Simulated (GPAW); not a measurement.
# HfTe2 (P-3m1) in GPAW: notebook, part 2 of 2

GPAW 26.7.0. The steps go on from the part before.

**3. Band structure, PBEsol, spin-orbit coupling, no magnetisation**

The input, run.py:

```python
import numpy as np
from ase.dft.bandgap import bandgap
from ase.io import read, write
from ase.units import GPa
from gpaw import GPAW, PW, setup_paths
from gpaw.spinorbit import soc_eigenstates

setup_paths.insert(0, '.')

atoms = read('POSCAR')

calc = GPAW(mode=PW(600),
            xc='PBEsol',
            kpts={'size': (6, 6, 3), 'gamma': True},
            occupations={'name': 'fermi-dirac', 'width': 0.05},
            nbands=24,
            convergence={'density': 1e-05, 'energy': 1e-05},
            maxiter=150,
            txt='gpaw.txt')
atoms.calc = calc
energy = atoms.get_potential_energy()
forces = atoms.get_forces()
stress = atoms.get_stress()
calc.write('gs.gpw')
write('result.traj', atoms)
print(f'Energy: {energy:.6f} eV')
print('Forces (eV/A):')
print(forces.round(4))
print('Stress (GPa):', (stress / GPa).round(3))
print('Fermi level:', round(calc.get_fermi_level(), 4), 'eV')
print(f'Gap: {bandgap(calc)[0]:.4f} eV, direct: {bandgap(calc, direct=True)[0]:.4f} eV')

path = atoms.cell.bandpath('GMKGALHA,LM,KH', npoints=80, eps=1e-4)
bs_calc = calc.fixed_density(kpts=path, symmetry='off', nbands=41,
                             convergence={'bands': 'CBM+6.0', 'eigenstates': 1e-6}, txt='bands.txt')
bs = bs_calc.band_structure()
bs.write('bs.json')
print(f'Gap on the path: {bandgap(bs_calc)[0]:.4f} eV')

soc = soc_eigenstates(bs_calc, theta=0, phi=0)
np.savetxt('soc_bands.dat', soc.eigenvalues(), fmt='%.4f')
mesh = soc_eigenstates('gs.gpw', theta=0, phi=0)
np.savetxt('soc_mesh.dat', mesh.eigenvalues(), fmt='%.4f')
print('Fermi level with spin-orbit coupling:', round(mesh.fermi_level, 4), 'eV')
```

The input, POSCAR:

```
HfTe2
1.0
    3.9924001523      0.0000000000      0.0000000000
   -1.9962000762      3.4575199540      0.0000000000
    0.0000000000      0.0000000000      7.0323627100
Hf Te
1 2
Direct
    0.0000000000      0.0000000000      0.0000000000
    0.6666666667      0.3333333333      0.7526993500
    0.3333333333      0.6666666667      0.2473006500
```

Potentials or basis: PAW data sets generated in the run's folder for this functional, pw.

On the command line:

```sh
$ gpaw-setup -f PBEsol Hf Te
$ OMP_NUM_THREADS=1 python run.py
```

gpaw.txt:

```text
__  _  _
 | _ |_)|_||  |
 |__||  | ||/\| - 26.7.0

Input parameters:
  mode=PW(ecut=600.0),
  convergence={'density': 1e-05, 'energy': 1e-05},
  kpts=MonkhorstPack(size=(6, 6, 3), gamma=True),
  maxiter=150,
  nbands=24,
  occupations=Occupations(name='fermi-dirac', width=0.05),
  xc=XC(name='PBEsol')

Diagonalizing LCAO Hamiltonian
Converting LCAO to pw mode

             Te

         Te

       Hf

Atoms  # Å, Bohr magnetons
|   | symbol |         x |        y |        z |    initial magnetic moments |
|---|--------|-----------|----------|----------|-----------------------------|
| 0 |     Hf |  0.000000 | 0.000000 | 0.000000 | ( 0.0000,  0.0000,  0.0000) |
| 1 |     Te |  1.996200 | 1.152507 | 5.293255 | ( 0.0000,  0.0000,  0.0000) |
| 2 |     Te | -0.000000 | 2.305013 | 1.739108 | ( 0.0000,  0.0000,  0.0000) |

Unit cell  # Å
| periodic |         x |        y |        z |  lengths |     angles |
|----------|-----------|----------|----------|----------|------------|
|      yes |  3.992400 | 0.000000 | 0.000000 | 3.992400 |  90.000000 |
|      yes | -1.996200 | 3.457520 | 0.000000 | 3.992400 |  90.000000 |
|      yes |  0.000000 | 0.000000 | 7.032363 | 7.032363 | 120.000000 |

Number of symmetries: 12
Symmetry operations  # r_c * U_cc + t_c -> r_c
|    | kind |            matrix            |
|----|------|------------------------------|
|  0 |  σ   |  1, 1, 0,  0,-1, 0,  0, 0, 1 |
|  1 |  S6  |  1, 1, 0, -1, 0, 0,  0, 0,-1 |
|  2 |  E   |  1, 0, 0,  0, 1, 0,  0, 0, 1 |
|  3 |  C2  |  1, 0, 0, -1,-1, 0,  0, 0,-1 |
|  4 |  C2  |  0, 1, 0,  1, 0, 0,  0, 0,-1 |
|  5 |  C3  |  0, 1, 0, -1,-1, 0,  0, 0, 1 |
[... 125 lines left out ...]

poisson solver:
  ecut: 4800.0  # eV

xc functional:
  name: PBEsol with 2 nearest neighbor stencil

convergence criteria:
[... 6 lines left out ...]
|iter     | |      energy | eigst |  dens |
|---------|-|-------------|-------|-------|
|iter:   1| |  -17.880107 | -0.24 |       |
|iter:   2| |  -17.813389 | -2.24 | -1.16 |
|iter:   3| |  -17.630876 | -1.94 | -1.20 |
|iter:   4| |  -17.621040 | -2.79 | -1.60 |
|iter:   5| |  -17.620863 | -3.81 | -1.96 |
|iter:   6| |  -17.619141 | -4.11 | -2.22 |
|iter:   7| |  -17.619144 | -5.52 | -3.16 |
|iter:   8| |  -17.619144c| -6.82 | -3.88 |
|iter:   9| |  -17.619144c| -8.09c| -4.44 |
|iter:  10| |  -17.619144c| -8.72c| -5.28c|

Converged in 10 steps
Energy contributions relative to reference atoms: (reference = -779186.192474)

Energy contributions:
  Kinetic:          18.945300
  Coulomb:         -20.823548
  Zero:             -0.164770
  External:          0.000000
  Xc:              -15.571435
  Entropy:          -0.009382
  Spinorbit:         0.000000
  ----------------------------
  Free energy:     -17.623835
  Extrapolated:    -17.619144

dipole moment: (-7.253781, -12.563917, -25.554161)  # |e|*Ang

Fermi level: 5.634
Eigenvalues  # (at kpt = [0.000, 0.000, 0.000])
| band index |      eig [eV] | occ [0-2] |
|------------|---------------|-----------|
|          0 |       -57.185 |     2.000 |
|        ... |               |           |
|          2 |       -25.965 |     2.000 |
|          3 |       -25.965 |     2.000 |
|          4 |        -6.442 |     2.000 |
|          5 |        -5.167 |     2.000 |
|          6 |         0.681 |     2.000 |
|          7 |         3.436 |     2.000 |
[... 8 lines left out ...]
|         16 |         9.621 |     0.000 |
|         17 |         9.656 |     0.000 |
|        ... |               |           |
|         23 |        16.294 |     0.000 |

No gap
No difference between direct/indirect transitions

Forces  # eV/Ang
|        x |        y |        z |
|----------|----------|----------|
|  0.00000 |  0.00000 |  0.00000 |  # Hf   0
|  0.00000 | -0.00000 |  0.01027 |  # Te   1
| -0.00000 |  0.00000 | -0.01027 |  # Te   2

Stress tensor  # eV/Ang^3
|        x |        y |        z |
|----------|----------|----------|
| 0.017274 | 0.000000 | 0.000000 |
| 0.000000 | 0.017274 | 0.000000 |
| 0.000000 | 0.000000 | 0.006490 |

# Writing to gs.gpw (mode='')
```

stdout:

```text
Energy: -17.619144 eV
Forces (eV/A):
[[ 0.      0.      0.    ]
 [ 0.     -0.      0.0103]
 [-0.      0.     -0.0103]]
Stress (GPa): [2.768 2.768 1.04  0.    0.    0.   ]
Fermi level: 5.6337 eV
Gap: 0.0000 eV, direct: 0.0000 eV
Gap on the path: 0.0000 eV
Fermi level with spin-orbit coupling: 5.6245 eV
```

bands.txt:

```text
Diagonalizing LCAO Hamiltonian
Converting LCAO to pw mode
convergence criteria:
- Maximum integral of absolute [eigenst]ate change: 1e-06 eV^2 / valence electron
maximum number of iterations: 150

SCF iterations
|iter     | |      energy | eigst |  dens |
|---------|-|-------------|-------|-------|
|iter:   1| |             | +0.94 |       |
[... 85 lines left out ...]
         [0.5       , 0.        , 0.08333333],
         [0.5       , 0.        , 0.        ],
         [0.33333333, 0.33333333, 0.        ],
         [0.33333333, 0.33333333, 0.1       ],
         [0.33333333, 0.33333333, 0.2       ],
         [0.33333333, 0.33333333, 0.3       ],
         [0.33333333, 0.33333333, 0.4       ],
         [0.33333333, 0.33333333, 0.5       ]])),
  maxiter=150,
  nbands=41,
  occupations=Occupations(name='fermi-dirac', width=0.05),
  symmetry=Symmetry(point_group=False, time_reversal=False),
  xc=XC(name='PBEsol')
```

Results:

```
Free energy             : -17.6238 eV
Pressure                : -2.2 GPa
Largest force           : 0.010 eV/Å
Band gap along the path : none (metal or under the smearing width)
```

Forces in eV/Å, atoms in the order of the input:
```
Hf   0.000  0.000  0.000
Te   0.000  0.000  0.010
Te   0.000  0.000 -0.010
```

Levels at the corners of the path, in eV from the Fermi level:
| point | band 20 | band 21 | band 22 | band 23 | band 24 | band 25 | band 26 | band 27 | band 28 | band 29 |
| --- | --- | --- | --- | --- | --- | --- | --- | --- | --- | --- |
| Γ | -0.75 | 0.42 | 0.42 | 0.66 | 0.66 | 0.74 | 0.74 | 0.87 | 0.87 | 1.02 |
| M | -2.41 | -2.17 | -2.17 | -1.17 | -1.17 | 0.10 | 0.10 | 2.16 | 2.16 | 2.43 |
| K | -2.43 | -2.28 | -2.28 | -2.20 | -2.19 | 1.33 | 1.33 | 2.14 | 2.14 | 2.44 |
| Γ | -0.75 | 0.42 | 0.42 | 0.66 | 0.66 | 0.74 | 0.74 | 0.87 | 0.87 | 1.02 |
| A | -2.03 | -0.14 | -0.14 | 0.60 | 0.60 | 0.78 | 0.78 | 0.85 | 0.85 | 1.38 |
| L | -2.25 | -1.61 | -1.60 | -0.76 | -0.76 | -0.10 | -0.10 | 2.17 | 2.17 | 2.42 |
| H | -2.73 | -2.01 | -2.01 | -1.94 | -1.94 | 1.41 | 1.41 | 1.68 | 1.68 | 1.95 |
| A | -2.03 | -0.14 | -0.14 | 0.60 | 0.60 | 0.78 | 0.78 | 0.85 | 0.85 | 1.38 |
| L | -2.25 | -1.61 | -1.60 | -0.76 | -0.76 | -0.10 | -0.10 | 2.17 | 2.17 | 2.42 |
| M | -2.41 | -2.17 | -2.17 | -1.17 | -1.17 | 0.10 | 0.10 | 2.16 | 2.16 | 2.43 |
| K | -2.43 | -2.28 | -2.28 | -2.20 | -2.19 | 1.33 | 1.33 | 2.14 | 2.14 | 2.44 |
| H | -2.73 | -2.01 | -2.01 | -1.94 | -1.94 | 1.41 | 1.41 | 1.68 | 1.68 | 1.95 |

Caveat: spin-orbit coupling was added after a scalar SCF, so levels and gaps hold it while energy, forces, pressure and moments don't; this program's spin-orbit splittings come out too wide for heavy elements; this functional lacks dispersion, which binds the layers, so the pressure and a relaxed spacing across them are unreliable.

**4. Band structure, RPBE**

The input, run.py:

```python
from ase.dft.bandgap import bandgap
from ase.io import read, write
from ase.units import GPa
from gpaw import GPAW, PW

atoms = read('HfTe2.xyz')

calc = GPAW(mode=PW(600),
            xc='RPBE',
            kpts={'size': (8, 8, 4), 'gamma': True},
            occupations={'name': 'fermi-dirac', 'width': 0.05},
            nbands=24,
            convergence={'density': 1e-05, 'energy': 1e-05},
            maxiter=150,
            txt='gpaw.txt')
atoms.calc = calc
energy = atoms.get_potential_energy()
forces = atoms.get_forces()
stress = atoms.get_stress()
calc.write('gs.gpw')
write('result.traj', atoms)
print(f'Energy: {energy:.6f} eV')
print('Forces (eV/A):')
print(forces.round(4))
print('Stress (GPa):', (stress / GPa).round(3))
print('Fermi level:', round(calc.get_fermi_level(), 4), 'eV')
print(f'Gap: {bandgap(calc)[0]:.4f} eV, direct: {bandgap(calc, direct=True)[0]:.4f} eV')

path = atoms.cell.bandpath('GMKGALHA,LM,KH', npoints=100, eps=1e-4)
bs_calc = calc.fixed_density(kpts=path, symmetry='off', nbands=41,
                             convergence={'bands': 'CBM+6.0', 'eigenstates': 1e-6}, txt='bands.txt')
bs = bs_calc.band_structure()
bs.write('bs.json')
print(f'Gap on the path: {bandgap(bs_calc)[0]:.4f} eV')
```

The input, HfTe2.xyz:

```xyz
3
Lattice="3.9924001523 0.0000000000 0.0000000000 -1.9962000762 3.4575199540 0.0000000000 0.0000000000 0.0000000000 7.0323627100" Properties=species:S:1:pos:R:3 pbc="T T T"
Hf     0.0000000000      0.0000000000      0.0000000000
Te     1.9962000763      1.1525066512      5.2932548408
Te    -0.0000000002      2.3050133028      1.7391078692
```

Potentials or basis: the program's PAW data sets (release 1.2.1) made for this functional, pw.

On the command line:

```sh
$ OMP_NUM_THREADS=1 python run.py
```

The run converged. Its results:

| Item | Value |
| --- | --- |
| Free energy | -15.3629 eV |
| Pressure | 2.3 GPa |
| Largest force | 0.310 eV/Å |
| Band gap along the path | none (metal or under the smearing width) |

Forces on the atoms (eV/Å):
```
Hf   0.000  0.000  0.000
Te   0.000  0.000 -0.310
Te   0.000  0.000  0.310
```

Stress tensor (GPa, compression positive):
```
1.85 0.00 0.00
0.00 1.85 0.00
0.00 0.00 3.18
```

Levels at the corners of the path, in eV from the Fermi level:
```
point  band 10  band 11  band 12  band 13  band 14  band 15
    Γ    -0.28     0.25     0.25     0.87     0.87     0.87
    M    -2.36    -2.25    -1.33     0.11     2.33     2.36
    K    -2.39    -2.39    -2.35     1.40     2.30     2.30
    Γ    -0.28     0.25     0.25     0.87     0.87     0.87
    A    -2.19     0.12     0.12     0.86     0.86     1.34
    L    -2.37    -1.40    -1.11    -0.08     2.32     2.37
    H    -2.75    -2.05    -2.05     1.48     1.84     1.84
    A    -2.19     0.12     0.12     0.86     0.86     1.34
    L    -2.37    -1.40    -1.11    -0.08     2.32     2.37
    M    -2.36    -2.25    -1.33     0.11     2.33     2.36
    K    -2.39    -2.39    -2.35     1.40     2.30     2.30
    H    -2.75    -2.05    -2.05     1.48     1.84     1.84
```

Caveat: spin-orbit coupling is left out, which moves the levels of the heavy elements; this functional lacks dispersion, which binds the layers, so the pressure and a relaxed spacing across them are unreliable.

**5. The reference run**

An earlier run on the cell as given: functional PBE; potentials or basis GPAW PAW data sets (gpaw-data 1.2.1); cutoff 600 eV; basis pw; k mesh 8 × 8 × 4; occupations fermi-dirac, width 0.05 eV; no spin polarisation.

* Pressure: 0.5 GPa
* Largest force: 0.203 eV/Å
* Band gap on the k mesh: none (metal or under the smearing width)

**6. The runs side by side**

```csv
task,level,potentials or basis,spin,k mesh,band path,band points,spin axis theta (degrees),spin axis phi (degrees),pressure (GPa),largest force (eV/Å)
band structure,r2SCAN,"GPAW PAW data sets (gpaw-data 1.2.1), pw","SOC, no magnetisation",6 × 6 × 3,"GMKGALHA,LM,KH",60,0,0,0.2,0.03
band structure,PBEsol,"PAW data sets generated in the run's folder for this functional, pw","SOC, no magnetisation",6 × 6 × 3,"GMKGALHA,LM,KH",80,0,0,-2.2,0.01
band structure,RPBE,"the program's PAW data sets (release 1.2.1) made for this functional, pw",off,8 × 8 × 4,"GMKGALHA,LM,KH",100,-,-,2.3,0.31
single point,PBE,"GPAW PAW data sets (gpaw-data 1.2.1), pw",off,8 × 8 × 4,-,-,-,-,0.5,0.20
```

Alike in all rows: cell as given; cutoff (eV) 600; smearing fermi-dirac 0.05 eV.

Caveats: this functional lacks dispersion, which binds the layers, so the pressure and a relaxed spacing across them are unreliable (some runs); spin-orbit coupling was added after a scalar SCF, so levels and gaps hold it while energy, forces, pressure and moments don't (some runs); this program's spin-orbit splittings come out too wide for heavy elements (some runs); the PAW data sets were made with another functional, which shifts forces and pressure a little (some runs); spin-orbit coupling is left out, which moves the levels of the heavy elements (some runs).

Total energies depend on the potentials used, so only differences within one code and one set of settings carry meaning.
